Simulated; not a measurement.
# Zr2Ga under changes of volume

One of the cells (20.388 Å³/atom); the others are scaled copies at fixed shape and fractional positions:

```xyz
6
Lattice="-3.3540 3.3540 2.7185 3.3540 -3.3540 2.7185 3.3540 3.3540 -2.7185" Properties=species:S:1:pos:R:3 pbc="T T T"
Zr    1.0350    2.3190    0.0000
Zr   -1.0350    2.3190    2.7185
Zr    2.3190    1.0350    2.7185
Zr    4.3890    1.0350    0.0000
Ga    0.0000    0.0000    1.3593
Ga    0.0000    0.0000    4.0777
```

```yaml
Program: an electronic-structure code
Functional: PBE
Potentials_or_basis: built-in PAW
Cutoff: "420 eV (not typed: the program's choice for these potentials)"
k_mesh: 6 × 6 × 6
Occupations: fermi-dirac, width 0.05 eV
Spin: no spin polarisation
```

```tsv
volume (Å³/atom)	energy over the lowest point (meV/atom)	pressure (GPa)	largest force (eV/Å)
19.164	31.42	8.2	0.187
19.572	14.36	5.4	0.141
19.980	?	?	?
20.388	0.00	0.5	0.066
20.795	1.50	-1.6	0.036
21.203	8.09	-3.5	0.011
21.611	19.28	-5.2	0.010
```

Problem. What does the run at 19.980 Å³/atom give?

Solution. Energy over the lowest point 4.09 meV/atom; pressure 2.8 GPa; largest force 0.101 eV/Å.

Worked out: A Birch-Murnaghan fit of order 3 (a polynomial in V^(-2/3)) to the other rows has its minimum at 20.48 Å³/atom with B0 = V·E''(V) = 108 GPa and B' = 3.9 at fixed shape and positions, which overstates the stiffness. It gives 4.09 meV/atom at 19.980 Å³/atom, against the run's 4.09, and -dE/dV = 2.8 GPa, against 2.8.

Energies are extrapolated to zero smearing.

Cost: 7 timed runs behind this (PBE single point; inputs of 6 atoms) needed 2.4 to 4.1 s of wall time each (median 2.6 s), on 2 threads of Intel Xeon Platinum 8581C (Emerald Rapids). Launch command: `dft run input.yaml --threads 2 --pin off --max-ram 5120MiB --backend cpu --events-out ev --progress --plain --runs-dir out`. The hosts were shared, and the program was a development build.
